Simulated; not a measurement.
Crystal: Ga.

```
CELL_PARAMETERS angstrom
2.26150 -3.83050 0.00000
2.26150 3.83050 0.00000
0.00000 0.00000 4.52400
ATOMIC_POSITIONS crystal
Ga 0.34510 0.65490 0.41900
Ga 0.15490 0.84510 0.91900
Ga 0.65490 0.34510 0.58100
Ga 0.84510 0.15490 0.08100
```

A run of the program on this cell left the log below. Logs are shortened: lines on timing, memory, paths and dates and some standing lists are left out, and cuts for length are marked.

```text
Warning: RAYON_NUM_THREADS=2 ignored (pool sized by the plan → 2); use --threads N
Engine: dft, aarch64-unknown-linux-gnu
Pseudopotentials: kind: paw
Pseudopotential: Ga, paw, valence charge 13, recommended cutoff 420 eV (normal), Ga.paw
Functional definition: PBEsol
  exchange = pbesol_x
  correlation = pbesol_c
Crystal: 4 atoms, lattice volume = 78.380 Å³
Basis set: ecut = 420 eV, 1517 PW (Γ), exchange–correlation on 60×60×64 points (8 copies of the dense FFT grid, shifted against one another)
Bands: 32, of which v1, the nominal top of the filled ones, is band 26 counted from 1 (25 counted from 0)
Symmetry: 8 space group operations
Space group: Cmce (ITA 64), of the structure as read, at distance tolerance 4.3e-5 Å
k-points: 64 of 294
Non-local potential: Ga, projectors of the file, l = 0: 2, l = 1: 2, l = 2: 3, l = 3: 1
PAW form: soft (Blöchl's): semilocal exchange-correlation on the pseudo side does not see the compensation charge
PAW frozen core: Ga, regenerated for the run's functional, and the local potential with it (the file was generated under x = pbe(κ = 0.804, μ = 0.2195149727645171), c = pbe(β = 0.06672455060314922))
PAW one-centre angular grid: Ga, 590 points (default); XC on 64 Gauss nodes
Initial density: superposition of atomic densities (neutral atoms: chi_scale 0, normalization atom), corrected by the library's trained network
Initial wavefunctions: pseudopotential atomic-orbital guess
Functional: x = pbesol(κ = 0.804, μ = 0.12345679012345678), c = pbesol(β = 0.046)
SCF iter   1: F=—  HF=-14972.789918 eV  |F-HF|=—  |Δ(HF+E_count)|=         —  Δρ=1.97e-3  dr2=3.33e-3  ethr=1.77e-3  ⟨swp⟩=5.9  Hψ=7918  notcnv=0  defer=4
preconditioner: auto → Kerker (q_TF=auto, 2.548 Å⁻¹)  [metal: Δε(μ)=0.036 eV  Ē_g=16.039 eV  σ=0.050 eV  W_gap=0.18  n_scr=20 (ndim 8)  ℏωp=30.2 eV  f_vac=0.006  D(μ)=1.10/eV (n_scr^D=2)]
[... 118 lines left out ...]
  E_aug_tail   = -0.000423  (compensation charges beyond the density's cutoff)
  E_ewald      = -5533.885791
  E_core_change = 3.451911  (= ΣΔE_core)
  E_smearing   = -0.005569  (= −TS)
  E_closure    = -0.000000  (closes the sum)
  Σ components = -14971.547298   (vs F -14971.547298, Δ=0.00e0)
--- Forces (eV/Å), atoms counted from 1 ---
  atom   1  Ga     0.00000000    -0.00031977    -0.00059047
  atom   2  Ga     0.00000000     0.00031977    -0.00059047
  atom   3  Ga     0.00000000     0.00031977     0.00059047
  atom   4  Ga     0.00000000    -0.00031977     0.00059047
  max |Σ_I F_I| component: 0.00e0 eV/Å
--- Stress (GPa, compression-positive) ---
       29.953662       0.000000       0.000000
        0.000000      29.964104       0.000000
        0.000000       0.000000      29.986115
  P = ⅓ Tr σ = 29.9680 GPa (299.680 kbar)
--- Band table (eV; the first three rows and the last of 64) ---
  k-point 0: bands = ["-2.6628", "-2.6474", "-2.5381", "-2.5119", "-2.5089", "-2.4704", "-2.4115", "-2.2266", "-2.2174", "-2.1981", "-2.1671", "-2.0951", "-2.0882", "-2.0250", "-1.9627", "-1.8892", "-1.7789", "-1.7757", "-1.6883", "-1.6034", "-0.2634", "8.5727", "8.8613", "10.8803", "11.6757", "12.4097", "14.0866", "14.1352", "14.3139", "19.7352", "20.0916", "20.9594"]
  k-point 1: bands = ["-2.6551", "-2.6381", "-2.5361", "-2.5341", "-2.5108", "-2.4511", "-2.3974", "-2.3068", "-2.2180", "-2.1589", "-2.1506", "-2.1117", "-2.0616", "-2.0113", "-2.0021", "-1.8530", "-1.7774", "-1.7750", "-1.6970", "-1.6224", "-0.0013", "6.1147", "11.1494", "11.3816", "11.8865", "12.6243", "14.0014", "14.1786", "15.0226", "18.2415", "18.4584", "19.3888"]
  k-point 2: bands = ["-2.6318", "-2.5707", "-2.5666", "-2.5652", "-2.5042", "-2.4751", "-2.3857", "-2.3160", "-2.2908", "-2.2030", "-2.1060", "-2.0558", "-2.0434", "-2.0301", "-1.9680", "-1.8056", "-1.7870", "-1.7680", "-1.7196", "-1.6816", "0.7855", "3.8761", "11.9223", "12.4515", "13.1339", "13.2738", "14.0621", "14.3224", "15.6928", "16.9574", "17.3800", "17.6694"]
  k-point 63: bands = ["-2.6597", "-2.6597", "-2.5485", "-2.5485", "-2.5215", "-2.5215", "-2.4056", "-2.4056", "-2.2218", "-2.2218", "-2.0477", "-2.0477", "-1.9510", "-1.9510", "-1.9272", "-1.9272", "-1.7459", "-1.7459", "-1.7155", "-1.7155", "4.0176", "4.0176", "6.9718", "6.9718", "11.4777", "11.4777", "12.5897", "12.5897", "21.2703", "21.2703", "22.8305", "22.8305"]
--- Relaxed structure (8 steps of the walk, 8 accepted, 1 SCFs on fresh bases) ---
  F+E_penalty+E_count = -14971.54729784 eV   max|allowed force component| = 5.905e-4 eV/Å   (the final SCF, on the basis selected at the relaxed cell)
  cell:  # Å, volume = 58.8323 Å³
    - [2.0225952188268543, -3.528745073593405, 1.6632471856540927e-32]
    - [2.0225952188268543, 3.528745073593405, 6.979024577400692e-33]
    - [2.3616716751525954e-32, -5.7005868020924715e-33, 4.121508903506672]
  atoms:
    - { symbol: Ga, position: [0.34581226522116004, 0.6541877347788398, 0.4183825558257995] }
    - { symbol: Ga, position: [0.15418773477883996, 0.8458122652211599, 0.9183825558257998] }
    - { symbol: Ga, position: [0.6541877347788398, 0.34581226522116004, 0.5816174441742001] }
    - { symbol: Ga, position: [0.8458122652211599, 0.15418773477883996, 0.0816174441742004] }
```

Task: Write the input and the command behind it.

Result: Relaxation of cell and atoms with PBEsol, no spin polarisation. The files as run (others can give the same):

input.yaml
```yaml
crystal:
  lattice:
    - [2.2615, -3.8305, 0.0]
    - [2.2615, 3.8305, 0.0]
    - [0.0, 0.0, 4.524]
  atoms:
    - { symbol: Ga, position: [0.3451, 0.6549, 0.419] }
    - { symbol: Ga, position: [0.1549, 0.8451, 0.919] }
    - { symbol: Ga, position: [0.6549, 0.3451, 0.581] }
    - { symbol: Ga, position: [0.8451, 0.1549, 0.081] }
hamiltonian:
  xc: pbesol
  pseudopotentials: { kind: paw }
kpoints:
  mp_grid: { grid: [7, 7, 6] }
scf:
  occupations: { method: fermi_dirac, width: 0.05 }
output:
  forces: true
  stress: true
  eigenvalues: true
  write_density: true
  write_potential: true
  elf: true
  volumetric_format: npy
relax:
  f_tol: 0.01
  max_steps: 40
  cell: { stress_tol: 0.05, p_target: 30.0 }
```

Potentials or basis: built-in PAW.
Run with:
```bash
$ dft run input.yaml --threads 2 --pin off --max-ram 5632MiB --backend cpu --events-out ev --progress --plain --runs-dir out
```

Caveat: the volume moved by over 15 %; the plane-wave basis is chosen anew once the cell has moved, so the energies of steps on either side of that aren't comparable; the PAW data sets come from PBE, with cores solved anew for the run's functional, which leaves a small shift of forces and pressure.

Timing: the PBEsol cell relaxation behind this (4 atoms in its input) took 55 s of wall time on 2 threads of Arm Neoverse V1, with a peak memory of 0.43 GiB. The host was shared, so the time is rough. The program was a development build.
